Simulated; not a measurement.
# Strain response of ScF3

These are results of DFT LDA, scalar-relativistic, plane waves, PAW, not measurements. Settings: 420 eV cutoff, 6×6×6 k-mesh, Gaussian smearing of 0.02 eV, no spin polarisation.

The relaxed crystal:

```xyz
4
Lattice="3.9730 0.0000 0.0000 0.0000 3.9730 0.0000 0.0000 0.0000 3.9730" Properties=species:S:1:pos:R:3 pbc="T T T"
Sc    0.0000    0.0000    0.0000
F     1.9865    0.0000    0.0000
F     0.0000    1.9865    0.0000
F     0.0000    0.0000    1.9865
```

Deformation: uniaxial strain along a, with the lengths of b and c and the atoms relaxed and the angles held, all within the symmetry that the strain leaves. Energies are extrapolated to zero smearing. Gaps are Kohn–Sham gaps over the whole zone.

| strain (%) | ΔE (meV/atom) | a (Å) | b (Å) | c (Å) | gap (eV) |
| --- | --- | --- | --- | --- | --- |
| -3.0 | 13.6 | 3.854 | 3.981 | 3.981 | 6.38 |
| -2.0 | 5.8 | 3.894 | 3.978 | 3.978 | 6.38 |
| -1.0 | 1.5 | 3.933 | 3.976 | 3.976 | 6.37 |
| +0.0 | 0.0 | 3.973 | 3.973 | 3.973 | 6.36 |
| +1.0 | 1.3 | 4.013 | 3.970 | 3.970 | 6.30 |
| +2.0 | 5.1 | 4.052 | 3.968 | 3.968 | 6.23 |
| +3.0 | 11.1 | 4.092 | 3.965 | 3.965 | 6.15 |

Problem. What stiffness (1/V) d²E/dε² at zero strain does a cubic fit over all points give?

Solution. A cubic fit gives (1/V) d²E/dε² = 280 GPa at zero strain (Young's modulus along this axis, angles held).

Problem. How does the free axis b answer a small strain?

Solution. Between the innermost points its strain is -0.07 times the applied one.

Problem. How fast does the gap move with strain on either side?

Solution. -7 meV per percent on the compressed side and -66 meV per percent on the stretched side; it is indirect at -1.0 %, indirect at zero and indirect at +1.0 %.

Run times: 14 of the runs behind this (inputs of 4 atoms) needed 1.7 to 21 s of wall time each (median 8.6 s), on one thread of Arm Neoverse V1 or Intel Xeon at 2.7 GHz. For example: LDA single point, 1.7 s; LDA cell relaxation (6 runs), 20 to 21 s each. Launch command: `dft run input.yaml --threads 1 --pin off --max-ram 2560MiB --backend cpu --events-out ev --progress --plain --runs-dir out`. This isn't a like-for-like benchmark. The hosts were shared, and the program was a development build.
